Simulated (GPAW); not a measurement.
Crystal: HgS.

```xyz
2
Lattice="0.0000 2.7908 2.7908 2.7908 0.0000 2.7908 2.7908 2.7908 0.0000" Properties=species:S:1:pos:R:3 pbc="T T T"
Hg    0.0000    0.0000    0.0000
S     2.7908    2.7908    2.7908
```

Measurements of this composition are mostly on another form, of space group No. 152.

Base run:

```yaml
Program: GPAW 26.7.0
Functional: PBE
Potentials_or_basis: GPAW PAW data sets (gpaw-data 1.2.1), newer versions
Cutoff: 500 eV
Basis: pw
k_mesh: 7 × 7 × 7
Occupations: fermi-dirac, width 0.05 eV
Spin: no spin polarisation
```

Its results: band gap on the k mesh none (metal or under the smearing width); pressure -0.1 GPa.

Question: The run is repeated on the same cell with these changes: functional from PBE to LDA; potentials or basis from GPAW PAW data sets (gpaw-data 1.2.1), newer versions to the program's PAW data sets (release 1.2.1) made for this functional, newer versions. What comes out?

Answer: Band gap on the k mesh none (metal or under the smearing width); pressure -6.6 GPa.

Caveats: the cutoff is short for stress and forces, so pressures can be off by a GPa or more.

Wall time of the runs with 2 atoms in the input: LDA single point, 10 s on one thread of Arm Neoverse V2; PBE single point, 12 s on one thread of Arm Neoverse V1. The times give a sense of scale, and aren't a controlled comparison. The hosts were shared with other jobs, which can slow a run.
